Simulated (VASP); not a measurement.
# HfSiO4 (I4_1/amd) in VASP: notebook

One crystal, HfSiO4, is run at these levels: LDA; tasks: single point, relaxation of cell and atoms.

Program: VASP 6.6.1. These are calculated values, not measurements. Logs are shortened: lines on timing, memory, paths and dates and some standing lists are left out, and cuts for length are marked.

## (1) The crystal as given

The structure is tetragonal, space group I4_1/amd (No. 141). Conventional cell: a = 6.523 Å, b = 6.523 Å, c = 5.922 Å, α = 90.00°, β = 90.00°, γ = 90.00°. Hf (site symmetry -4m2) is surrounded by 8 O at 2.09 to 2.24 Å. Si (site symmetry -4m2) has 4 O at 1.62 Å as nearest neighbours. Around O (site symmetry m) lie 1 Si at 1.62 Å.

## (2) Single point, LDA

Contents of INCAR:

```
SYSTEM = HfSiO4
PREC = Accurate
ENCUT = 520
EDIFF = 1E-7
ISMEAR = 0
SIGMA = 0.01
LREAL = .FALSE.
LASPH = .TRUE.
NELM = 100
ALGO = Fast
ISIF = 2
LWAVE = .FALSE.
LCHARG = .FALSE.
GGA = CA
NBANDS = 50
```

Contents of KPOINTS:

```
Automatic mesh
0
G
  4 4 4
  0 0 0
```

Contents of POSCAR:

```
HfSiO4
1.0
   -3.2616257549      3.2616257549      2.9607720207
    3.2616257549     -3.2616257549      2.9607720207
    3.2616257549      3.2616257549     -2.9607720207
Hf Si O
2 2 8
Direct
    0.7500000000      0.2500000000      0.5000000000
    0.0000000000      0.0000000000      0.0000000000
    0.2500000000      0.7500000000      0.5000000000
    0.5000000000      0.5000000000      0.0000000000
    0.1330278560      0.3180682452      0.8149596108
    0.0680682452      0.7531086344      0.6850403892
    0.5031086344      0.3180682452      0.1850403892
    0.0680682452      0.3830278560      0.3149596108
    0.6169721440      0.9319317548      0.6850403892
    0.6819317548      0.8669721440      0.1850403892
    0.2468913656      0.9319317548      0.3149596108
    0.6819317548      0.4968913656      0.8149596108
```

Potentials or basis: VASP PAW LDA potentials, release 64 (Hf_pv, Si, O).

On the command line:

```sh
$ cat potpaw_LDA.64/Hf_pv/POTCAR potpaw_LDA.64/Si/POTCAR potpaw_LDA.64/O/POTCAR > POTCAR
$ mpirun -np 1 vasp_std > vasp.out
```

OUTCAR:

```text
SYSTEM = HfSiO4
   PREC = Accurate
   ENCUT = 520
   EDIFF = 1E-7
   ISMEAR = 0
   LREAL = .FALSE.
   LASPH = .TRUE.
   NELM = 100
   ISIF = 2
   GGA = CA

 ion  position               nearest neighbor table
   1  0.750  0.250  0.500-   5 2.09  10 2.09   7 2.09  12 2.09   8 2.24   9 2.24   6 2.24  11 2.24
                             3 2.96   3 2.96   2 3.58   2 3.58   2 3.58   2 3.58
   2  0.000  0.000  0.000-   8 2.09   9 2.09   6 2.09  11 2.09  10 2.24   5 2.24   7 2.24  12 2.24
                             4 2.96   4 2.96   1 3.58   1 3.58   1 3.58   1 3.58
   3  0.250  0.750  0.500-   6 1.62  11 1.62   9 1.62   8 1.62   1 2.96   1 2.96
   4  0.500  0.500  0.000-   7 1.62  12 1.62  10 1.62   5 1.62   2 2.96   2 2.96
   5  0.133  0.318  0.815-   4 1.62   1 2.09   2 2.24
   6  0.068  0.753  0.685-   3 1.62   2 2.09   1 2.24
   7  0.503  0.318  0.185-   4 1.62   1 2.09   2 2.24
   8  0.068  0.383  0.315-   3 1.62   2 2.09   1 2.24
   9  0.617  0.932  0.685-   3 1.62   2 2.09   1 2.24
  10  0.682  0.867  0.185-   4 1.62   1 2.09   2 2.24
  11  0.247  0.932  0.315-   3 1.62   2 2.09   1 2.24
  12  0.682  0.497  0.815-   4 1.62   1 2.09   2 2.24

  LATTYP: Found a body centered tetragonal cell.
 ALAT       =     6.5232515098
 C/A-ratio  =     0.9077595786

  Lattice vectors:

 A1 = (  -3.2616257549,   3.2616257549,   2.9607720207)
 A2 = (   3.2616257549,  -3.2616257549,   2.9607720207)
 A3 = (   3.2616257549,   3.2616257549,  -2.9607720207)

Analysis of symmetry for initial positions (statically):
=====================================================================
 Subroutine PRICEL returns:
 Original cell was already a primitive cell.

 Routine SETGRP: Setting up the symmetry group for a
 body centered tetragonal supercell.

 Subroutine GETGRP returns: Found 16 space group operations
 (whereof  8 operations were pure point group operations)
 out of a pool of 16 trial point group operations.

The static configuration has the point symmetry D_2d.
 The point group associated with its full space group is D_4h.

Analysis of symmetry for dynamics (positions and initial velocities):
=====================================================================
 Subroutine PRICEL returns:
 Original cell was already a primitive cell.

 Routine SETGRP: Setting up the symmetry group for a
 body centered tetragonal supercell.

 Subroutine GETGRP returns: Found 16 space group operations
 (whereof  8 operations were pure point group operations)
 out of a pool of 16 trial point group operations.

The dynamic configuration has the point symmetry D_2d.
 The point group associated with its full space group is D_4h.

 Subroutine INISYM returns: Found 16 space group operations
 (whereof  8 operations are pure point group operations),
 and found     1 'primitive' translations

----------------------------------------------------------------------------------------

                                     Primitive cell

  volume of cell :     125.9892

  direct lattice vectors                    reciprocal lattice vectors
    -3.261625755  3.261625755  2.960772021     0.000000000  0.153297784  0.168874873
     3.261625755 -3.261625755  2.960772021     0.153297784  0.000000000  0.168874873
     3.261625755  3.261625755 -2.960772021     0.153297784  0.153297784  0.000000000

  length of vectors
     5.481110844  5.481110844  5.481110844     0.228076595  0.228076595  0.216795805

  position of ions in fractional coordinates (direct lattice)
     0.750000000  0.250000000  0.500000000
     0.000000000  0.000000000  0.000000000
     0.250000000  0.750000000  0.500000000
     0.500000000  0.500000000  0.000000000
     0.133027856  0.318068245  0.814959611
     0.068068245  0.753108634  0.685040389
     0.503108634  0.318068245  0.185040389
     0.068068245  0.383027856  0.314959611
     0.616972144  0.931931755  0.685040389
     0.681931755  0.866972144  0.185040389
     0.246891366  0.931931755  0.314959611
     0.681931755  0.496891366  0.814959611

  ion indices of the primitive-cell ions
   primitive index   ion index
                 1           1
                 2           2
                 3           3
                 4           4
                 5           5
                 6           6
                 7           7
                 8           8
                 9           9
                10          10
                11          11
                12          12

----------------------------------------------------------------------------------------

 KPOINTS: Automatic mesh

Automatic generation of k-mesh.
 Grid dimensions read from file:
 generate k-points for:    4    4    4

 Generating k-lattice:

  Cartesian coordinates                     Fractional coordinates (reciprocal lattice)
     0.000000000  0.038324446  0.042218718     0.250000000  0.000000000  0.000000000
     0.038324446  0.000000000  0.042218718     0.000000000  0.250000000  0.000000000
     0.038324446  0.038324446  0.000000000     0.000000000  0.000000000  0.250000000

  Length of vectors
     0.057019149  0.057019149  0.054198951

  Shift w.r.t. Gamma in fractional coordinates (k-lattice)
     0.000000000  0.000000000  0.000000000

 Subroutine IBZKPT returns following result:
 ===========================================

 Found     13 irreducible k-points:

 Following reciprocal coordinates:
            Coordinates               Weight
  0.000000  0.000000  0.000000      1.000000
  0.250000  0.000000  0.000000      8.000000
  0.500000  0.000000  0.000000      4.000000
  0.250000  0.250000  0.000000      8.000000
  0.500000  0.250000  0.000000     16.000000
 -0.250000  0.250000  0.000000      4.000000
  0.500000  0.500000  0.000000      2.000000
  0.250000  0.250000  0.250000      2.000000
 -0.250000  0.250000  0.250000      4.000000
  0.500000  0.500000  0.250000      4.000000
 -0.250000  0.500000  0.250000      8.000000
 -0.250000 -0.250000  0.250000      2.000000
  0.500000  0.500000  0.500000      1.000000
   k-points           NKPTS =     13   k-points in BZ     NKDIM =     13   number of bands    NBANDS=     50
   number of dos      NEDOS =    301   number of ions     NIONS =     12
   total plane-waves  NPLWV =  74088
   dimension x,y,z NGX =    42 NGY =   42 NGZ =   42
   dimension x,y,z NGXF=    84 NGYF=   84 NGZF=   84
   ions per type =               2   2   8
   NGX,Y,Z   is equivalent  to a cutoff of  12.74, 12.74, 12.74 a.u.
   NGXF,Y,Z  is equivalent  to a cutoff of  25.48, 25.48, 25.48 a.u.
 SYSTEM =  HfSiO4
   PREC   = accura    normal or accurate (medium, high low for compatibility)
   ISTART =      0    job   : 0-new  1-cont  2-samecut
   ICHARG =      2    charge: 1-file 2-atom 10-const
   ISPIN  =      1    spin polarized calculation?
   LNONCOLLINEAR =      F non collinear calculations
   LSORBIT =      F    spin-orbit coupling
   LASPH  =      T    aspherical Exc in radial PAW
   ENCUT  =  520.0 eV  38.22 Ry    6.18 a.u.  10.19 10.19 10.19*2*pi/ulx,y,z
   NELM   =    100;   NELMIN=  2; NELMDL= -5     # of ELM steps
   EDIFF  = 0.1E-06   stopping-criterion for ELM
   LREAL  =      F    real-space projection
   EDIFFG = 0.1E-05   stopping-criterion for IOM
   NSW    =      0    number of steps for IOM
   IBRION =     -1    ionic relax: 0-MD 1-quasi-New 2-CG
   NFREE  =      0    steps in history (QN), initial steepest desc. (CG)
   ISIF   =      2    stress and relaxation
   ISYM   =      2    0-nonsym 1-usesym 2-fastsym
   POTIM  = 0.5000    time-step for ionic-motion
   TEBEG  =    0.0;   TEEND  =   0.0 temperature during run
   PSTRESS=    0.0 pullay stress
   NELECT =      76.0000    total number of electrons
   NUPDOWN=      -1.0000    fix difference up-down
   EMIN   =  10.00;   EMAX   =-10.00  energy-range for DOS
   EFERMI =   0.00;   METHOD = LEGACY
   ISMEAR =     0;   SIGMA  =   0.01  broadening in eV -4-tet -1-fermi 0-gaus
   EFERMI_NEDOS =   21; number of points for ismear=-14 and -15
   IALGO  =     68    algorithm
   IMIX   =      4    mixing-type and parameters
     AMIX     =   0.40;   BMIX     =  1.00
     AMIX_MAG =   1.60;   BMIX_MAG =  1.00
  volume/ion in A,a.u.               =      10.50        70.85
  Fermi-wavevector in a.u.,A,eV,Ry     =   1.383253  2.613969 26.033236  1.913389
  Thomas-Fermi vector in A             =   2.507868
   LORBIT       =      0    0 simple, 1 ext, 2 COOP (PROOUT), +10 PAW based schemes
   GGA     = CA    functional components
   LHFCALC =     F    Hartree Fock is set to
   AEXX    =    0.0000 exact exchange contribution
   IVDW    =     0    specifies the selected vdW correction
   LEPSILON=     F    determine dielectric tensor
   LRPA    =     F    only Hartree local field effects (RPA)
 non-spin polarized calculation
 RMM-DIIS sequential band-by-band and
 Gauss-broadening in eV      SIGMA  =   0.01
  energy-cutoff  :      520.00
  volume of cell :      125.99
 maximum number of plane-waves:      3404
 NGX is ok and might be reduce to    42
   NGX = 21   NGY = 21   NGZ = 21

 number of electron      75.9999987 magnetization

 Free energy of the ion-electron system (eV)
  ---------------------------------------------------
  ext. energy  EPLUGINS =         0.00000000
  ---------------------------------------------------
  free energy    TOTEN  =      -119.06077910 eV

  energy without entropy =     -119.06077910  energy(sigma->0) =     -119.06077910

 E-fermi :   3.3109     XC(G=0): -11.7171

 val. band max:        3.2683430843   @ k =   0.0000   0.0000   0.0000
 cond. band min:       8.6419125325   @ k =   0.5000   0.5000   0.0000
 fundamental gap:      5.3735694482
 Fermi energy:         3.3108536647

 k-point     1 :       0.0000    0.0000    0.0000
  band No.  band energies     occupation
      1     -25.7047      2.00000
      2     -25.7047      2.00000
      3     -25.6177      2.00000
      4     -25.6057      2.00000
      5     -25.4943      2.00000
      6     -25.4943      2.00000
[... 42 lines left out ...]
     49      12.5998      0.00000
     50      13.0837      0.00000
[... 634 lines left out ...]
     49      12.7767      0.00000
     50      12.7770      0.00000

------------------------ aborting loop because EDIFF is reached ----------------------------------------

  FORCE on cell =-STRESS in cart. coord.  units (eV):
  Direction    XX          YY          ZZ          XY          YZ          ZX
  --------------------------------------------------------------------------------------
  -------------------------------------------------------------------------------------
  Total       -0.9247360     -0.9247360     -0.5065341      0.0000000     -0.0000000     -0.0000000
  in kB      -11.7596693    -11.7596693     -6.4414854      0.0000000     -0.0000000     -0.0000000
  external PRESSURE =      -9.9869413 kB  Pullay stress =       0.0000000 kB

 VOLUME and BASIS-vectors are now :
 -----------------------------------------------------------------------------
  energy-cutoff  :      520.00
  volume of cell :      125.99
      direct lattice vectors                 reciprocal lattice vectors
    -3.261625755  3.261625755  2.960772021     0.000000000  0.153297784  0.168874873
     3.261625755 -3.261625755  2.960772021     0.153297784  0.000000000  0.168874873
     3.261625755  3.261625755 -2.960772021     0.153297784  0.153297784  0.000000000

 POSITION                                       TOTAL-FORCE (eV/Angst)
 -----------------------------------------------------------------------------------
     -0.00000      3.26163      1.48039         0.000000     -0.000000      0.000000
      0.00000      0.00000      0.00000         0.000000     -0.000000      0.000000
      3.26163     -0.00000      1.48039         0.000000     -0.000000      0.000000
      0.00000      0.00000      2.96077         0.000000     -0.000000      0.000000
      3.26163      2.05456     -1.07732        -0.000000     -0.153804     -0.146868
      4.46869      0.00000      0.40307         0.153804     -0.000000     -0.146868
      0.00000      1.20706      1.88346         0.000000      0.153804     -0.146868
      2.05456      0.00000      0.40307        -0.153804     -0.000000     -0.146868
      3.26163      1.20706      2.55770         0.000000      0.153804      0.146868
      1.20706     -0.00000      4.03809         0.153804     -0.000000      0.146868
      3.26163     -1.20706      2.55770         0.000000     -0.153804      0.146868
      2.05456      3.26163      1.07732        -0.153804     -0.000000      0.146868
 -----------------------------------------------------------------------------------
    total drift:                               -0.000000     -0.000000     -0.000000

  FREE ENERGIE OF THE ION-ELECTRON SYSTEM (eV)
  ---------------------------------------------------
  free  energy   TOTEN  =      -119.0607790971 eV

  energy  without entropy=     -119.0607790971  energy(sigma->0) =     -119.06077910
```

It took 72 s on 1 thread of Intel Xeon Platinum 8559C (Emerald Rapids), shared host; peak memory 0.23 GiB.

What came out:

| Quantity | Value |
| --- | --- |
| Free energy | -119.0608 eV |
| Pressure | -1.0 GPa |
| Largest force | 0.213 eV/Å |
| Band gap on the k mesh | 5.37 eV, indirect (least direct gap 5.80 eV) |

Forces in eV/Å, atoms in the order of the input:
```
Hf   0.000  0.000  0.000
Hf   0.000  0.000  0.000
Si   0.000  0.000  0.000
Si   0.000  0.000  0.000
O    0.000 -0.154 -0.147
O    0.154  0.000 -0.147
O    0.000  0.154 -0.147
O   -0.154  0.000 -0.147
O    0.000  0.154  0.147
O    0.154  0.000  0.147
O    0.000 -0.154  0.147
O   -0.154  0.000  0.147
```

Caveat: spin-orbit coupling is left out, which moves the levels of the heavy elements.

(Part 1 of 2 ends here.)
